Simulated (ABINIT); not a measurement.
CSO:

```
S O C
1.0
     2.60072   -3.62786    0.00000
     2.60072    3.62786    0.00000
    -0.93099    0.00000    4.14162
S O C
1 1 1
Direct
  0.31168 0.31168 0.99850
  0.78374 0.78374 0.43643
  0.58039 0.58039 0.24835
```

The cell comes from a database or a generator and needn't be the stable form of this composition.

- Program: ABINIT 10.8.3 (patched build)
- Task: relaxation of cell and atoms
- Functional: LDA
- Potentials or basis: JTH PAW LDA v2.0
- Cutoff: 626 eV
- k mesh: 7 × 7 × 7
- Occupations: fermi-dirac, width 0.05 eV
- Spin: no spin polarisation

At the start: pressure -2.3 GPa; volume 26.05 Å³/atom.

Q: How do energy, volume and symmetry change on relaxing?

A: Over 34 steps the energy falls by 43.7 meV/atom and the volume is 18.02 Å³/atom (-30.8 %); space group R3m (No. 160, to 0.05 Å).

The path:
```tsv
step	energy change (eV)	largest force (eV/Å)	pressure (GPa)	volume (Å³)
1	0.0000	1.3277	-2.26	78.15
2	0.0051	2.0013	0.84	77.61
3	-0.0127	0.1543	-0.70	77.67
4	-0.0138	0.0529	-0.78	77.52
5	-0.0218	0.5689	-1.01	75.75
6	-0.0428	1.5114	-1.28	70.09
7	-0.0717	2.3732	-0.88	59.66
8	-0.0872	1.6106	-0.83	58.69
9	-0.1029	0.1238	-0.04	57.60
10	-0.1037	0.0666	0.13	56.33
11	-0.1046	0.0997	0.02	56.39
12	-0.1176	0.4135	-0.90	55.86
13	-0.1229	0.3030	-0.70	55.10
14	-0.1247	0.1802	-0.20	54.59
15	-0.1256	0.1611	0.19	54.24
16	-0.1264	0.2128	0.45	53.89
17	-0.1272	0.1942	0.48	53.79
18	-0.1279	0.0983	0.27	53.90
19	-0.1282	0.0607	0.06	54.13
20	-0.1283	0.0463	-0.05	54.26
21	-0.1285	0.0414	-0.13	54.39
22	-0.1288	0.0559	-0.21	54.52
23	-0.1294	0.0679	-0.25	54.59
24	-0.1299	0.0546	-0.16	54.44
25	-0.1300	0.0335	-0.05	54.34
26	-0.1301	0.0264	0.01	54.16
27	-0.1301	0.0261	0.03	54.14
28	-0.1303	0.0281	0.07	54.02
29	-0.1304	0.0289	0.09	53.95
30	-0.1308	0.0219	0.08	53.90
31	-0.1310	0.0130	0.04	53.93
32	-0.1311	0.0087	0.02	54.06
33	-0.1311	0.0034	0.01	54.06
34	-0.1311	0.0014	0.00	54.07
```

Final structure:
```yaml
crystal:
  lattice:
    - [2.51415, -2.87827, 0.02921]
    - [2.51415, 2.87827, 0.02921]
    - [-0.85348, 0.00000, 3.72638]
  atoms:
    - { symbol: S, position: [0.30676, 0.30676, 0.97428] }
    - { symbol: O, position: [0.78756, 0.78756, 0.45827] }
    - { symbol: C, position: [0.58149, 0.58149, 0.25073] }
```

Caveat: the atomic spheres overlap; the volume moved by over 15 %.

Time and hardware: the LDA cell relaxation behind this (3 atoms in its input) needed 13 min of wall time on 4 MPI ranks of Arm Neoverse V2. Launch command: `mpirun --bind-to none -np 4 abinit run.abi > log 2>&1`. The host was shared with other jobs.
